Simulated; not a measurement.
Clean, relaxed (001) surface of SnS2, space group P6_3mc (No. 186) (top face towards +c; atoms held fixed, by place in the list: 1, 2, 3, 4):

```
CELL_PARAMETERS angstrom
3.66851 0.00000 0.00000
-1.83425 3.17702 0.00000
0.00000 0.00000 31.61059
ATOMIC_POSITIONS crystal
S 0.00000 0.00000 0.26890
Sn 0.66667 0.33333 0.31573
S 0.33333 0.66667 0.36247
S 0.00000 0.00000 0.45321
Sn 0.33333 0.66667 0.50004
S 0.66667 0.33333 0.54679
S 0.00000 0.00000 0.63786
Sn 0.66667 0.33333 0.68470
S 0.33333 0.66667 0.73155
```

The calculation used DFT PBE+D3(BJ), scalar-relativistic, plane waves, PAW. Cutoff 420 eV; k points 9×9×1 on the computed 9-atom cell (Γ-centred); Gaussian smearing, width 0.05 eV; no spin polarisation. A dipole correction removes the field between periodic images along c.

With the adsorbate the run is spin-polarised, so any moments that the slab's own atoms take up count into E_ads.

Cu (atom) is adsorbed on the top face, one adsorbate per 11.7 Å², and relaxed from 2 starting sites (fractions of a and b). The adsorption energy is E(slab + adsorbate) − E(slab) − E(free adsorbate, spin-polarised where open-shell). Heights count from the highest slab atom after relaxation. Δp counts per cell along +c. Bonded neighbours lie within 1.25 times the sum of covalent radii (1.35 for H) and, on that scale, within 12 % of the closest. With the adsorbate the cell is lengthened along c to keep the vacuum.

| start | ends at | E_ads (eV) | height (Å) | shortest contact | Δp (e·Å) |
| --- | --- | --- | --- | --- | --- |
| top (S) at (0.33, 0.67) | (0.33, 0.67), 1 bonded neighbour (S) | -1.88 | 2.16 | Cu–S 2.16 Å | +0.053 |
| hollow (S-S-S) at (0.00, 0.00) | (0.00, 0.00), 3 bonded neighbours (S), largest slab move 0.7 Å | -3.38 | 0.42 | Cu–S 2.16 Å | +0.064 |

Among the sites tried, the lowest end comes from the hollow (S-S-S) at (0.00, 0.00) start; other sites may lie lower.

Each end is the local minimum or symmetric point that its start leads to.

The reference crystal is a form of SnS2, which isn't its usual structure.

Wall-clock times, where recorded: PBE+D3(BJ) cell relaxation (6 atoms), 38 s on 4 threads of Arm Neoverse V2; PBE+D3(BJ) single point, 49 s on one thread (processor not recorded); PBE+D3(BJ) relaxation (3 runs, 9 to 10 atoms), 1.9 to 11 min each on 2 threads of Intel Xeon at 2.5 GHz (Skylake/Cascade Lake). Launch command of the longest: `dft run input.yaml --threads 2 --pin off --max-ram 5120MiB --backend cpu --events-out ev --progress --plain --runs-dir out`. This isn't a like-for-like benchmark. Some hosts were shared with other jobs. The program was a development build.
